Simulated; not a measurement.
Cs2TiBr6 in the vacancy-ordered double perovskite structure, relaxed with r2SCAN. Cs is surrounded by 12 Br at 3.83 Å; Ti is surrounded by 6 Br at 2.52 Å; Br is surrounded by 1 Ti at 2.52 Å and 4 Cs at 3.83 Å.

Space group Fm-3m (No. 225). a = 10.830 Å, b = 10.830 Å, c = 10.830 Å, α = 90.00°, β = 90.00°, γ = 90.00°

| atom | site | symmetry | x | y | z |
| --- | --- | --- | --- | --- | --- |
| Cs | 8c | -43m | 0.2500 | 0.7500 | 0.7500 |
| Ti | 4a | m-3m | 0.0000 | 0.0000 | 0.0000 |
| Br | 24e | 4m.m | 0.7669 | 0.0000 | 0.0000 |

The questions ask for values computed with an electronic-structure code on this geometry. The values are computed, non-magnetic.

Given (4×4×4 mesh): With PBE the valence top lies at Γ and the conduction bottom at X, 1.58 eV higher; the smallest vertical gap, at X, is 1.60 eV.

**Question.** Estimate the gap with PBE+SOC on 4×4×4.

**Answer.** PBE+SOC gives an indirect gap of 1.49 eV, from Γ to X; the least direct gap is 1.56 eV at Γ. The gap differs by -0.09 eV from PBE's.

**Question.** How does the gap change from PBE to HSE06 (2×2×2)?

**Answer.** The HSE06 gap is indirect, 2.76 eV (Γ to X), below the direct gap of 2.78 eV at X. The gap differs by +1.18 eV from PBE's.

**Question.** Order these levels by the gap that they give, smallest first.
A. PBE
B. r2SCANh
C. LDA
D. PBE0
E. HSE06
F. r2SCAN
G. DDH-PBE0

**Answer.** C (1.47 eV), A (1.58 eV), F (1.85 eV), B (2.57 eV), E (2.76 eV), D (3.50 eV), G (3.62 eV).

**Question.** Relaxed again with PBEsol, is the cell stable at the zone centre, and where do its optical modes lie?

**Answer.** The zone-centre optical frequencies run from 36 to 249 cm⁻¹, none imaginary (the rest of the zone wasn't tested). With the long-range field the highest mode reaches 290 cm⁻¹.

**Question.** How do these values compare with experiment?

**Answer.**
Comparison with experiment:
- Gap, measured 1.81 eV (optical): PBE 1.58 (-0.23), PBE+SOC 1.49 (-0.32), HSE06 2.76 (+0.95), LDA 1.47 (-0.34), r2SCAN 1.85 (+0.04), r2SCANh 2.57 (+0.76), DDH-PBE0 3.62 (+1.81), PBE0 3.50 (+1.69) eV. Source: 1.81 eV (optical gap from Tauc plot; optical absorption, Tauc plot; powder; Tauc-plot optical gap of powder; “Enhancing Stability of Microwave‐Synthesized Cs2SnxTi1‐xBr6 Perovskite by Cation Mixing”, 2024, pmc:12051252).
Measured gaps include zero-point and thermal shifts, optical ones also the exciton binding, and spin-orbit coupling, which only the levels marked +SOC hold. Reports marked as nanostructured, strained, doped, implanted or mixed samples, and transport gaps, were set aside.

The meshes of the hybrids are coarse, so their gaps aren't converged to the digits shown.

Cost: 13 timed runs behind this took 3.8 s to 2.9 min of wall time each (median 41 s), on 4 threads of Arm Neoverse V1. Of these: LDA single point (9 atoms), 3.8 s; PBE band structure (9 atoms), 9 s; PBE relaxation (9 atoms), 17 s; r2SCAN relaxation (9 atoms), 26 s; PBE0 single point (9 atoms), 66 s; PBEsol phonon run, 2.9 min. Launch command: `dft run input.yaml --threads 4 --pin off --max-ram 7372MiB --backend cpu --events-out ev --progress --plain --runs-dir out`. The times give a sense of scale, and aren't a controlled comparison. The hosts were shared, and the program was a development build.
